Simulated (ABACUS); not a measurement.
SnSeS:

```
CELL_PARAMETERS angstrom
3.76020 0.00000 0.00000
-1.88010 3.25643 0.00000
0.00000 0.00000 6.36403
ATOMIC_POSITIONS crystal
Sn 0.33333 0.66667 0.00765
Se 0.00000 0.00000 0.75771
S 0.66667 0.33333 0.23464
```

The cell comes from a database or a generator and needn't be the stable form of this composition.

- Program: ABACUS 3.10.1
- Task: single point
- Functional: PBEsol
- Potentials or basis: PseudoDojo NC SR 0.4.1 PBEsol standard
- Cutoff: 1184 eV
- Density cutoff: 4735 eV
- Basis: plane waves
- k mesh: 8 × 8 × 4
- Occupations: fermi-dirac, width 0.05 eV
- Spin: no spin polarisation

On this cell: pressure -0.5 GPa; largest force 0.082 eV/Å; band gap on the k mesh 0.92 eV, indirect (least direct gap 1.30 eV).

The same run follows on a disturbed copy (atoms moved at random, drawn with an rms of 0.05 Å):

```
Sn Se S
1.0
     3.76020    0.00000    0.00000
    -1.88010    3.25643    0.00000
     0.00000    0.00000    6.36403
Sn Se S
1 1 1
Direct
  0.32492 0.64884 0.00500
  0.00258 0.00641 0.75804
  0.65970 0.32784 0.23482
```

Problem. What changes?

Solution. The energy moves by +5.5 meV/atom; pressure -0.3 GPa; largest force 0.502 eV/Å; band gap on the k mesh 0.86 eV, indirect (least direct gap 1.28 eV).

Forces on the atoms (eV/Å):
```
Sn  -0.061  0.381  0.322
Se   0.001 -0.310 -0.275
S    0.060 -0.070 -0.047
```

Stress tensor (GPa, compression positive):
```
-0.92  0.00  0.16
 0.00 -0.39  0.74
 0.16  0.74  0.28
```

Caveats: spin-orbit coupling is left out, which moves the levels of the heavy elements; this functional lacks dispersion, which binds the layers, so the pressure and a relaxed spacing across them are unreliable (some runs).

A k mesh can miss the band edges.

Cost: of two timed runs behind this (PBEsol single point; inputs of 3 atoms), the shorter took 24 s of wall time and the longer 79 s, on 4 MPI ranks of Intel Xeon Platinum 8488C (Sapphire Rapids). Launch command: `OMP_NUM_THREADS=1 mpirun -np 4 abacus > log`. The hosts were shared with other jobs.
